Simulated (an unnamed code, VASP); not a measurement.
Two plane-wave programs on Rh

```
Rh
1.0
     0.00000   -1.91497   -1.91497
     0.00000    1.91497   -1.91497
     3.82993    0.00000    0.00000
Rh
2
Direct
  0.50000 0.50000 0.50000
  0.00000 0.00000 0.00000
```

Alike in both runs: task single point; functional PBE; k mesh 12 × 12 × 10; occupations gaussian, width 0.15 eV; no spin polarisation.

|  | VASP | unnamed code |
| --- | --- | --- |
| version | VASP 6.6.1 | unnamed code |
| potentials or method | VASP PAW PBE potentials, release 64 (Rh_pv) | scalar-relativistic, plane waves, PAW |
| plane-wave cutoff (eV) | 520 | 420 |
| valence electrons in the cell | 30 | 34 |

|  | VASP | unnamed code | unnamed code less VASP |
| --- | --- | --- | --- |
| gap on the k mesh at the Fermi level (eV) | none | none | - |
| pressure (GPa) | 0.1 | 0.0 | -0.03 |

A gap of «none» marks a metal or a gap that the smearing closes. The functional is the same, so the differences come from potentials, cutoffs and numerics. The two sets of potentials don't hold the same shells in valence.

Caveats: the run breaks the cell's symmetry a little (VASP).

Time and hardware:

- unnamed code: 4.6 s of wall time on 1 thread of an Intel Xeon Platinum 8488C (Sapphire Rapids), started by `dft run input.yaml --threads 1 --pin off --max-ram 2560MiB --backend cpu --events-out ev --progress --plain --runs-dir out`.

Each time is that of a single run on a host shared with other jobs, which can slow it. A time includes anything else that the run computed. The unnamed code was a development build.
